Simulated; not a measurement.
**RuTe2 (Te2Ru-type): one cell, many starting occupations (series 2)**

Task: map the metastable states of RuTe2 (Te2Ru-type) by varying the start. Cell and atoms stay fixed.

Program: an electronic-structure code. Level of theory: DFT PBEsol+U (U = 3 eV, J = 0.7 eV on Ru d), plane waves, PAW. These are calculated values, not measurements.

## 1. The system as given

It takes space group Pnnm (No. 58, orthorhombic). The conventional cell has a = 5.292 Å, b = 6.404 Å, c = 4.012 Å, α = 90.00°, β = 90.00°, γ = 90.00°. Around Te (site symmetry m) lie 3 Ru at 2.62 to 2.64 Å and 1 Te at 2.86 Å. Ru (site symmetry 2/m) is surrounded by 6 Te at 2.62 to 2.64 Å.

As a file:

```xyz
6
Lattice="5.2915 0.0000 0.0000 0.0000 6.4043 0.0000 0.0000 0.0000 4.0118" Properties=species:S:1:pos:R:3 pbc="T T T"
Te    1.1541    2.3542    0.0000
Te    4.1374    4.0501    0.0000
Te    3.7998    0.8479    2.0059
Te    1.4917    5.5564    2.0059
Ru    0.0000    0.0000    0.0000
Ru    2.6458    3.2022    2.0059
```

Magnetic order typed: opposed in the cell.

The runs: random orbitals: single harmonics, second filling; random orbitals: fully mixed, first filling; random orbitals: single harmonics, first filling; random orbitals: fully mixed, one electron more; random orbitals: drawn by pairs, second filling.

An earlier series on this cell reached its lowest free state from «natural orbitals of the symmetric run, filled by rank», perhaps among other starts (it ended without moments).

## 2. Random orbitals: single harmonics, second filling

Contents of input.yaml:

```yaml
crystal:
  lattice:
    - [5.29150005, 0.0, 0.0]
    - [0.0, 6.40430006, 0.0]
    - [0.0, 0.0, 4.01180004]
  atoms:
    - { symbol: Te, position: [0.2181, 0.3676, 0.0] }
    - { symbol: Te, position: [0.7819, 0.6324, 0.0] }
    - { symbol: Te, position: [0.7181, 0.1324, 0.5] }
    - { symbol: Te, position: [0.2819, 0.8676, 0.5] }
    - { symbol: Ru, position: [0.0, 0.0, 0.0], spin: 0.3 }
    - { symbol: Ru, position: [0.5, 0.5, 0.5], spin: -2.0 }
basis:
  ecutwfc: 420
  ecutrho_ratio: 4
kpoints:
  mp_grid: { grid: [4, 3, 5] }
hamiltonian:
  xc: pbesol
  hubbard:
    sites:
      - { site: 4, l: d, u: 3.0, j: 0.7, starting_ns: [{ spin: up, occupation_matrix: s4up }, { spin: down, occupation_matrix: s4down }] }
      - { site: 5, l: d, u: 3.0, j: 0.7, starting_ns: [{ spin: up, occupation_matrix: s5up }, { spin: down, occupation_matrix: s5down }] }
    occupation_matrices:
      s4up:
        matrix:
          - [0.02, 0.0, 0.0, 0.0, 0.0]
          - [0.0, 0.02, 0.0, 0.0, 0.0]
          - [0.0, 0.0, 0.97, 0.0, 0.0]
          - [0.0, 0.0, 0.0, 0.02, 0.0]
          - [0.0, 0.0, 0.0, 0.0, 0.97]
      s4down:
        matrix:
          - [0.02, 0.0, 0.0, 0.0, 0.0]
          - [0.0, 0.97, 0.0, 0.0, 0.0]
          - [0.0, 0.0, 0.02, 0.0, 0.0]
          - [0.0, 0.0, 0.0, 0.02, 0.0]
          - [0.0, 0.0, 0.0, 0.0, 0.97]
      s5up:
        matrix:
          - [0.97, 0.0, 0.0, 0.0, 0.0]
          - [0.0, 0.02, 0.0, 0.0, 0.0]
          - [0.0, 0.0, 0.02, 0.0, 0.0]
          - [0.0, 0.0, 0.0, 0.02, 0.0]
          - [0.0, 0.0, 0.0, 0.0, 0.02]
      s5down:
        matrix:
          - [0.97, 0.0, 0.0, 0.0, 0.0]
          - [0.0, 0.02, 0.0, 0.0, 0.0]
          - [0.0, 0.0, 0.02, 0.0, 0.0]
          - [0.0, 0.0, 0.0, 0.97, 0.0]
          - [0.0, 0.0, 0.0, 0.0, 0.97]
    ns_hold: until_converged
scf:
  occupations: { method: gaussian, width: 0.05 }
  lower_state_search: "off"
  max_iter: 150
output:
  forces: true
  stress: true
  eigenvalues: true
  populations: true
  hubbard: { sites: [{ site: 4, l: d }, { site: 5, l: d }] }
magnetization:
  spin_polarized: true
```

The typed matrices put 0.97 on the chosen orbitals and 0.02 on the others, and are held until the SCF converges, then released.

Started as:

```sh
$ dft run input.yaml --threads 4 --pin off --max-ram 6144MiB --backend cpu --events-out ev --progress --plain --runs-dir out
```

The log of the run (excerpt; [...] marks lines left out):

```text
Warning: RAYON_NUM_THREADS=4 ignored (pool sized by the plan → 4); use --threads N
Te: projections on atomic orbitals take those of the free atom [Kr] 4d10 5s2 5p4, of charge +0.00 (hamiltonian.pseudopotentials.projection_atoms); the dataset's partial waves leave at most 7.8e-6 of an orbital's norm unspanned inside its sphere
Ru: projections on atomic orbitals take those of the free atom [Ar 3d10] 4s2 4p6 4d7 5s1, of charge +0.00 (hamiltonian.pseudopotentials.projection_atoms); the dataset's partial waves leave at most 8.1e-6 of an orbital's norm unspanned inside its sphere
[...]
Pseudopotentials: kind: paw
Pseudopotential: Te, paw, valence charge 16, recommended cutoff 420 eV (normal), Te.paw
Pseudopotential: Ru, paw, valence charge 16, recommended cutoff 420 eV (normal), Ru.paw
Functional definition: PBEsol
[...]
Crystal: 6 atoms, lattice volume = 135.953 Å³
Basis set: ecut = 420 eV, 2665 PW (Γ), exchange–correlation on 72×90×54 points (8 copies of the dense FFT grid, shifted against one another)
Bands: 59, of which v1, the nominal top of the filled ones, is band 48 counted from 1 (47 counted from 0)
Symmetry: 4 space group operations
Space group: P2/m (ITA 10), of the structure as read, at distance tolerance 5.1e-5 Å
Magnetic group: BNS 10.42 (UNI 49), of the structure as read, at distance tolerance 5.1e-5 Å
k-points: 21 of 60
[...]
Starting moments: Σ|m| = 2.3 μB on 2 of 6 sites
[...]
SCF iter   1: F=—  HF=-39230.407876 eV  |F-HF|=—  |Δ(HF+E_count)|=         —  Δρ=4.79e-2 (↑3.43e-2 ↓4.79e-2)  dr2=3.28e0  dr2_m=1.09e0  M=-0.292 μB ∫|m|=1.669 μB  β_m=0.30  ethr=3.10e-3  ⟨swp⟩=7.0  Hψ=9386  notcnv=0  defer=14
[...]
WARN: the starting moments were not kept: the SCF closed with an absolute magnetisation of 9.8e-6 μB, where they sum to 2.3 μB in size (2 sites). That is at most 0.1 of that sum. Measured as dr2_m measures the in/out step, that magnetisation stands 1.6e-11 eV from none, at or under the [...]
WARN: hamiltonian.hubbard: on 4 of 4 specified blocks the occupation matrix of this SCF's result fails the test of the specified filling. At site 4 ↑ (sites count from 0 in the list of atoms of the cell that this SCF solves) the least filled combination of the orbitals specified full has [...]
       -0.000012      -1.243752      -0.000000
        0.000000      -0.000000      -0.629439
  P = ⅓ Tr σ = -1.1153 GPa (-11.153 kbar)
--- Band table (eV; the first three rows and the last of 42) ---
[...]
Occupation matrices written to <dir>
--- Löwdin populations: 6 sites ---
  site symbol       q [e]    m [muB]
     0     Te     15.7367    -0.0000
     1     Te     15.7367    -0.0000
     2     Te     15.7367    -0.0000
     3     Te     15.7367    -0.0000
     4     Ru     16.2918     0.0000
     5     Ru     16.2918    -0.0000
  spilling = 0.004893 (of n_electrons = 96.000000)
--- Occupation matrices: 2 shells (run DFT+U table (all-electron-ortho-atomic); ε = 4.73e-4) ---
  Ru4 d_4D: site group C2h (2/m)
  Ru4 d_4D up     Tr n = 3.8362  λ = 0.535 0.584 0.885 0.888 0.944  [xz 0.78 Bg(1.00) | xy 0.52 Ag(1.00) | x2-y2 0.72 Ag(1.00) | yz 0.78 Bg(1.00) | z2 0.75 Ag(1.00)]
  Ru4 d_4D dn     Tr n = 3.8362  λ = 0.535 0.584 0.885 0.888 0.944  [xz 0.78 Bg(1.00) | xy 0.52 Ag(1.00) | x2-y2 0.72 Ag(1.00) | yz 0.78 Bg(1.00) | z2 0.75 Ag(1.00)]
  specified occupation → Ru4 d_4D up: matrix, ‖Δ‖_F = 1.3697, Tr Δ = -1.8362, displaced = 1.3633, d_λ = 1.1567; orbital distance = 1.4262
  specified occupation → Ru4 d_4D dn: matrix, ‖Δ‖_F = 1.4995, Tr Δ = -1.8362, displaced = 1.5502, d_λ = 1.1567; orbital distance = 1.7731
  Ru5 d_4D: site group C2h (2/m)
  Ru5 d_4D up     Tr n = 3.8362  λ = 0.535 0.584 0.885 0.888 0.944  [xz 0.78 Bg(1.00) | xy 0.52 Ag(1.00) | x2-y2 0.72 Ag(1.00) | yz 0.78 Bg(1.00) | z2 0.75 Ag(1.00)]
  Ru5 d_4D dn     Tr n = 3.8362  λ = 0.535 0.584 0.885 0.888 0.944  [xz 0.78 Bg(1.00) | xy 0.52 Ag(1.00) | x2-y2 0.72 Ag(1.00) | yz 0.78 Bg(1.00) | z2 0.75 Ag(1.00)]
  specified occupation → Ru5 d_4D up: matrix, ‖Δ‖_F = 1.5013, Tr Δ = -2.7862, displaced = 1.5376, d_λ = 1.4441; orbital distance = 0.7065
  specified occupation → Ru5 d_4D dn: matrix, ‖Δ‖_F = 1.0848, Tr Δ = -0.8862, displaced = 0.9405, d_λ = 0.7732; orbital distance = 1.4142
  Tr n, λ and their labels are of the run-group-symmetrised matrices; stabiliser: 16 of 16 elements of G0×{1,Θ} (closed), max defect 4.1e-6 at τ = 1.0e-4
```

Wall time 27 s (4 threads of Arm Neoverse V1, shared host); peak memory 0.72 GiB.

Result: a gap on the mesh of 0.71 eV, pressure -1.1 GPa, no moment over 0.05 μB in any sphere, largest force component 0.04 eV/Å, 4 symmetry operations imposed. The program reports that the typed filling wasn't kept.

The shells' filling, with natural orbitals sorted by occupation:

```csv
shell,channel,electrons,over 0.8,0.2 to 0.8,under 0.2
Ru 4d (atom 5),up,3.84,3,2,0
Ru 4d (atom 5),down,3.84,3,2,0
```

## 3. Random orbitals: fully mixed, first filling

Contents of input.yaml:

```yaml
crystal:
  lattice:
    - [5.29150005, 0.0, 0.0]
    - [0.0, 6.40430006, 0.0]
    - [0.0, 0.0, 4.01180004]
  atoms:
    - { symbol: Te, position: [0.2181, 0.3676, 0.0] }
    - { symbol: Te, position: [0.7819, 0.6324, 0.0] }
    - { symbol: Te, position: [0.7181, 0.1324, 0.5] }
    - { symbol: Te, position: [0.2819, 0.8676, 0.5] }
    - { symbol: Ru, position: [0.0, 0.0, 0.0], spin: 4.0 }
    - { symbol: Ru, position: [0.5, 0.5, 0.5], spin: -4.0 }
basis:
  ecutwfc: 420
  ecutrho_ratio: 4
kpoints:
  mp_grid: { grid: [4, 3, 5] }
hamiltonian:
  xc: pbesol
  hubbard:
    sites:
      - { site: 4, l: d, u: 3.0, j: 0.7, starting_ns: [{ spin: up, occupation_matrix: s4up }, { spin: down, occupation_matrix: s4down }] }
      - { site: 5, l: d, u: 3.0, j: 0.7, starting_ns: [{ spin: up, occupation_matrix: s5up }, { spin: down, occupation_matrix: s5down }] }
    occupation_matrices:
      s4up:
        matrix:
          - [0.68013, -0.0527, 0.28987, -0.10541, 0.30568]
          - [-0.0527, 0.96042, 0.0527, -0.01916, 0.05558]
          - [0.28987, 0.0527, 0.68013, 0.10541, -0.30568]
          - [-0.10541, -0.01916, 0.10541, 0.93167, 0.11116]
          - [0.30568, 0.05558, -0.30568, 0.11116, 0.64765]
      s4down:
        matrix:
          - [0.02, 0.0, 0.0, 0.0, 0.0]
          - [0.0, 0.02, 0.0, 0.0, 0.0]
          - [0.0, 0.0, 0.02, 0.0, 0.0]
          - [0.0, 0.0, 0.0, 0.02, 0.0]
          - [0.0, 0.0, 0.0, 0.0, 0.02]
      s5up:
        matrix:
          - [0.02, 0.0, 0.0, 0.0, 0.0]
          - [0.0, 0.02, 0.0, 0.0, 0.0]
          - [0.0, 0.0, 0.02, 0.0, 0.0]
          - [0.0, 0.0, 0.0, 0.02, 0.0]
          - [0.0, 0.0, 0.0, 0.0, 0.02]
      s5down:
        matrix:
          - [0.68013, -0.0527, 0.28987, -0.10541, 0.30568]
          - [-0.0527, 0.96042, 0.0527, -0.01916, 0.05558]
          - [0.28987, 0.0527, 0.68013, 0.10541, -0.30568]
          - [-0.10541, -0.01916, 0.10541, 0.93167, 0.11116]
          - [0.30568, 0.05558, -0.30568, 0.11116, 0.64765]
    ns_hold: { iters: 12 }
scf:
  occupations: { method: gaussian, width: 0.05 }
  lower_state_search: "off"
  max_iter: 150
output:
  forces: true
  stress: true
  eigenvalues: true
  populations: true
  hubbard: { sites: [{ site: 4, l: d }, { site: 5, l: d }] }
magnetization:
  spin_polarized: true
```

The typed matrices are held for 12 cycles.

Started as:

```sh
$ dft run input.yaml --threads 4 --pin off --max-ram 6144MiB --backend cpu --events-out ev --progress --plain --runs-dir out
```

The log of the run (excerpt; [...] marks lines left out):

```text
Warning: crystal.symmetry: narrowed to the stabiliser of the occupation matrices — unitary ops 4 → 2, anti-unitary 4 → 0; lowered by the specified shells (site 4, l: d), (site 5, l: d); largest admitted image defect 4.4e-16, smallest excluded 6.1e-1 — at a splitting's scale: the group the [...]
Warning: RAYON_NUM_THREADS=4 ignored (pool sized by the plan → 4); use --threads N
Te: projections on atomic orbitals take those of the free atom [Kr] 4d10 5s2 5p4, of charge +0.00 (hamiltonian.pseudopotentials.projection_atoms); the dataset's partial waves leave at most 7.8e-6 of an orbital's norm unspanned inside its sphere
Ru: projections on atomic orbitals take those of the free atom [Ar 3d10] 4s2 4p6 4d7 5s1, of charge +0.00 (hamiltonian.pseudopotentials.projection_atoms); the dataset's partial waves leave at most 8.1e-6 of an orbital's norm unspanned inside its sphere
[...]
[... 4 set-up lines as earlier in the session ...]
[...]
Crystal: 6 atoms, lattice volume = 135.953 Å³
Basis set: ecut = 420 eV, 2665 PW (Γ), exchange–correlation on 72×90×54 points (8 copies of the dense FFT grid, shifted against one another)
[...]
WARN: the starting moments were not kept: the SCF closed with an absolute magnetisation of 9.0e-6 μB, where they sum to 8 μB in size (2 sites). That is at most 0.1 of that sum. Measured as dr2_m measures the in/out step, that magnetisation stands 1.3e-11 eV from none, at or under the [...]
WARN: hamiltonian.hubbard: on 4 of 4 specified blocks the occupation matrix of this SCF's result fails the test of the specified filling. At site 4 ↑ (sites count from 0 in the list of atoms of the cell that this SCF solves) the least filled combination of the orbitals specified full has [...]
     5     Ru     16.2918    -0.0000
  spilling = 0.004893 (of n_electrons = 96.000000)
--- Occupation matrices: 2 shells (run DFT+U table (all-electron-ortho-atomic); ε = 5.02e-4) ---
  Ru4 d_4D: site group C2h (2/m)
  Ru4 d_4D up     Tr n = 3.8362  λ = 0.535 0.584 0.885 0.888 0.944  [xz 0.78 Bg(1.00) | xy 0.52 Ag(1.00) | x2-y2 0.72 Ag(1.00) | yz 0.78 Bg(1.00) | z2 0.75 Ag(1.00)]
  Ru4 d_4D dn     Tr n = 3.8362  λ = 0.535 0.584 0.885 0.888 0.944  [xz 0.78 Bg(1.00) | xy 0.52 Ag(1.00) | x2-y2 0.72 Ag(1.00) | yz 0.78 Bg(1.00) | z2 0.75 Ag(1.00)]
  specified occupation → Ru4 d_4D up: matrix, ‖Δ‖_F = 0.8118, Tr Δ = +0.0638, displaced = 0.6919, d_λ = 0.6553; orbital distance = 1.3252
  specified occupation → Ru4 d_4D dn: matrix, ‖Δ‖_F = 1.7144, Tr Δ = -3.7362, displaced = 1.8681, d_λ = 1.7144; orbital distance = 0.0000
  Ru5 d_4D: site group C2h (2/m)
  Ru5 d_4D up     Tr n = 3.8362  λ = 0.535 0.584 0.885 0.888 0.944  [xz 0.78 Bg(1.00) | xy 0.52 Ag(1.00) | x2-y2 0.72 Ag(1.00) | yz 0.78 Bg(1.00) | z2 0.75 Ag(1.00)]
  Ru5 d_4D dn     Tr n = 3.8362  λ = 0.535 0.584 0.885 0.888 0.944  [xz 0.78 Bg(1.00) | xy 0.52 Ag(1.00) | x2-y2 0.72 Ag(1.00) | yz 0.78 Bg(1.00) | z2 0.75 Ag(1.00)]
  specified occupation → Ru5 d_4D up: matrix, ‖Δ‖_F = 1.7144, Tr Δ = -3.7362, displaced = 1.8681, d_λ = 1.7144; orbital distance = 0.0000
  specified occupation → Ru5 d_4D dn: matrix, ‖Δ‖_F = 1.0629, Tr Δ = +0.0638, displaced = 0.9201, d_λ = 0.6553; orbital distance = 1.3931
  Tr n, λ and their labels are of the run-group-symmetrised matrices; stabiliser: 16 of 16 elements of G0×{1,Θ} (closed), max defect 4.8e-6 at τ = 1.1e-4
```

It took 31 s on 4 threads of Arm Neoverse V1, shared host; peak memory 0.83 GiB.

End state: a gap on the mesh of 0.71 eV, pressure -1.1 GPa, no moment over 0.05 μB in any sphere, largest force component 0.04 eV/Å, 2 symmetry operations imposed. The program reports that the typed filling wasn't kept.

The shells' filling, with natural orbitals sorted by occupation:

```csv
shell,channel,electrons,over 0.8,0.2 to 0.8,under 0.2
Ru 4d (atom 5),up,3.84,3,2,0
Ru 4d (atom 5),down,3.84,3,2,0
```

## 4. Random orbitals: single harmonics, first filling

input.yaml: that of step 3 with these lines changed.

```diff
@@ -26,7 +26,7 @@
         matrix:
-          - [0.68013, -0.0527, 0.28987, -0.10541, 0.30568]
-          - [-0.0527, 0.96042, 0.0527, -0.01916, 0.05558]
-          - [0.28987, 0.0527, 0.68013, 0.10541, -0.30568]
-          - [-0.10541, -0.01916, 0.10541, 0.93167, 0.11116]
-          - [0.30568, 0.05558, -0.30568, 0.11116, 0.64765]
+          - [0.02, 0.0, 0.0, 0.0, 0.0]
+          - [0.0, 0.97, 0.0, 0.0, 0.0]
+          - [0.0, 0.0, 0.97, 0.0, 0.0]
+          - [0.0, 0.0, 0.0, 0.97, 0.0]
+          - [0.0, 0.0, 0.0, 0.0, 0.97]
       s4down:
@@ -47,8 +47,8 @@
         matrix:
-          - [0.68013, -0.0527, 0.28987, -0.10541, 0.30568]
-          - [-0.0527, 0.96042, 0.0527, -0.01916, 0.05558]
-          - [0.28987, 0.0527, 0.68013, 0.10541, -0.30568]
-          - [-0.10541, -0.01916, 0.10541, 0.93167, 0.11116]
-          - [0.30568, 0.05558, -0.30568, 0.11116, 0.64765]
-    ns_hold: { iters: 12 }
+          - [0.02, 0.0, 0.0, 0.0, 0.0]
+          - [0.0, 0.97, 0.0, 0.0, 0.0]
+          - [0.0, 0.0, 0.97, 0.0, 0.0]
+          - [0.0, 0.0, 0.0, 0.97, 0.0]
+          - [0.0, 0.0, 0.0, 0.0, 0.97]
+    ns_hold: { iters: 5 }
 scf:
```

The typed matrices put 0.97 on the chosen orbitals and 0.02 on the others, and are held for 5 cycles.

Started as:

```sh
$ dft run input.yaml --threads 4 --pin off --max-ram 6144MiB --backend cpu --events-out ev --progress --plain --runs-dir out
```

The log of the run (excerpt; [...] marks lines left out):

```text
Warning: RAYON_NUM_THREADS=4 ignored (pool sized by the plan → 4); use --threads N
Te: projections on atomic orbitals take those of the free atom [Kr] 4d10 5s2 5p4, of charge +0.00 (hamiltonian.pseudopotentials.projection_atoms); the dataset's partial waves leave at most 7.8e-6 of an orbital's norm unspanned inside its sphere
Ru: projections on atomic orbitals take those of the free atom [Ar 3d10] 4s2 4p6 4d7 5s1, of charge +0.00 (hamiltonian.pseudopotentials.projection_atoms); the dataset's partial waves leave at most 8.1e-6 of an orbital's norm unspanned inside its sphere
[...]
[... 4 set-up lines as earlier in the session ...]
[...]
Crystal: 6 atoms, lattice volume = 135.953 Å³
Basis set: ecut = 420 eV, 2665 PW (Γ), exchange–correlation on 72×90×54 points (8 copies of the dense FFT grid, shifted against one another)
Bands: 63, of which v1, the nominal top of the filled ones, is band 48 counted from 1 (47 counted from 0)
[... 1 set-up line as earlier in the session ...]
[...]
WARN: the starting moments were not kept: the SCF closed with an absolute magnetisation of 1.6e-5 μB, where they sum to 8 μB in size (2 sites). That is at most 0.1 of that sum. Measured as dr2_m measures the in/out step, that magnetisation stands 4.4e-11 eV from none, at or under the [...]
WARN: hamiltonian.hubbard: on 4 of 4 specified blocks the occupation matrix of this SCF's result fails the test of the specified filling. At site 4 ↑ (sites count from 0 in the list of atoms of the cell that this SCF solves) the least filled combination of the orbitals specified full has [...]
  Ru4 d_4D: site group C2h (2/m)
  Ru4 d_4D up     Tr n = 3.8362  λ = 0.535 0.584 0.885 0.888 0.944  [xz 0.78 Bg(1.00) | xy 0.52 Ag(1.00) | x2-y2 0.72 Ag(1.00) | yz 0.78 Bg(1.00) | z2 0.75 Ag(1.00)]
  Ru4 d_4D dn     Tr n = 3.8362  λ = 0.535 0.584 0.885 0.888 0.944  [xz 0.78 Bg(1.00) | xy 0.52 Ag(1.00) | x2-y2 0.72 Ag(1.00) | yz 0.78 Bg(1.00) | z2 0.75 Ag(1.00)]
  specified occupation → Ru4 d_4D up: matrix, ‖Δ‖_F = 1.0190, Tr Δ = +0.0638, displaced = 0.8885, d_λ = 0.6553; orbital distance = 1.4142
  specified occupation → Ru4 d_4D dn: matrix, ‖Δ‖_F = 1.7144, Tr Δ = -3.7362, displaced = 1.8681, d_λ = 1.7144; orbital distance = 0.0000
  Ru5 d_4D: site group C2h (2/m)
  Ru5 d_4D up     Tr n = 3.8362  λ = 0.535 0.584 0.885 0.888 0.944  [xz 0.78 Bg(1.00) | xy 0.52 Ag(1.00) | x2-y2 0.72 Ag(1.00) | yz 0.78 Bg(1.00) | z2 0.75 Ag(1.00)]
  Ru5 d_4D dn     Tr n = 3.8362  λ = 0.535 0.584 0.885 0.888 0.944  [xz 0.78 Bg(1.00) | xy 0.52 Ag(1.00) | x2-y2 0.72 Ag(1.00) | yz 0.78 Bg(1.00) | z2 0.75 Ag(1.00)]
  specified occupation → Ru5 d_4D up: matrix, ‖Δ‖_F = 1.7144, Tr Δ = -3.7362, displaced = 1.8681, d_λ = 1.7144; orbital distance = 0.0000
  specified occupation → Ru5 d_4D dn: matrix, ‖Δ‖_F = 1.0190, Tr Δ = +0.0638, displaced = 0.8885, d_λ = 0.6553; orbital distance = 1.4142
  Tr n, λ and their labels are of the run-group-symmetrised matrices; stabiliser: 16 of 16 elements of G0×{1,Θ} (closed), max defect 6.8e-6 at τ = 1.6e-4
```

It took 16 s on 4 threads of Arm Neoverse V1, shared host; peak memory 0.74 GiB.

It ends with a gap on the mesh of 0.71 eV, pressure -1.1 GPa, no moment over 0.05 μB in any sphere, largest force component 0.04 eV/Å, 4 symmetry operations imposed. The program reports that the typed filling wasn't kept.

How the shells are filled (orbitals counted by the eigenvalues of the occupation matrices):

```csv
shell,channel,electrons,over 0.8,0.2 to 0.8,under 0.2
Ru 4d (atom 5),up,3.84,3,2,0
Ru 4d (atom 5),down,3.84,3,2,0
```

(Continued in part 2 of 2.)
